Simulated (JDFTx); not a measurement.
ZrS:

```
Zr S
1.0
     0.00000    2.62500    2.62500
     2.62500    0.00000    2.62500
     2.62500    2.62500    0.00000
Zr S
1 1
Direct
  0.00000 0.00000 0.00000
  0.50000 0.50000 0.50000
```

| Quantity | Value |
| --- | --- |
| Program | JDFTx 1.7.0 (patched build) |
| Task | single point |
| Functional | PBE |
| Potentials or basis | PseudoDojo-SR-PBE-0.5-standard |
| Cutoff | 898 eV |
| Density cutoff | 3592 eV |
| k mesh | 9 × 9 × 9 |
| Occupations | fermi-dirac, width 0.05 eV |
| Spin | no spin polarisation |

On this cell: pressure -1.6 GPa; largest force zero by symmetry; band gap on the k mesh none (metal or under the smearing width).

The same run follows on a disturbed copy (atoms moved at random, drawn with an rms of 0.05 Å):

```
CELL_PARAMETERS angstrom
0.00000 2.62500 2.62500
2.62500 0.00000 2.62500
2.62500 2.62500 0.00000
ATOMIC_POSITIONS crystal
Zr 0.00583 0.01484 0.98519
S 0.50220 0.49260 0.49429
```

Problem. What does the disturbed cell give?

Solution. The energy (extrapolated to zero smearing) moves by +6.8 meV/atom; pressure -1.2 GPa; largest force 0.363 eV/Å; band gap on the k mesh none (metal or under the smearing width).

Forces in eV/Å, atoms in the order of the input:
```
Zr  -0.155  0.064 -0.322
S    0.155 -0.063  0.322
```

Stress tensor (GPa, compression positive):
```
-1.40  0.03 -0.13
 0.03 -1.63  0.05
-0.13  0.05 -0.59
```

Caveats: the empty levels aren't tightly converged; forces may be off by hundredths of an eV/Å (some runs).

Timing: of two timed runs behind this (PBE single point; inputs of 2 atoms), the shorter took 61 s of wall time and the longer 10 min, on one thread of Arm Neoverse V1. Launch command: `jdftx -c 1 -i ZrS.in -o ZrS.out`. The hosts were shared with other jobs.
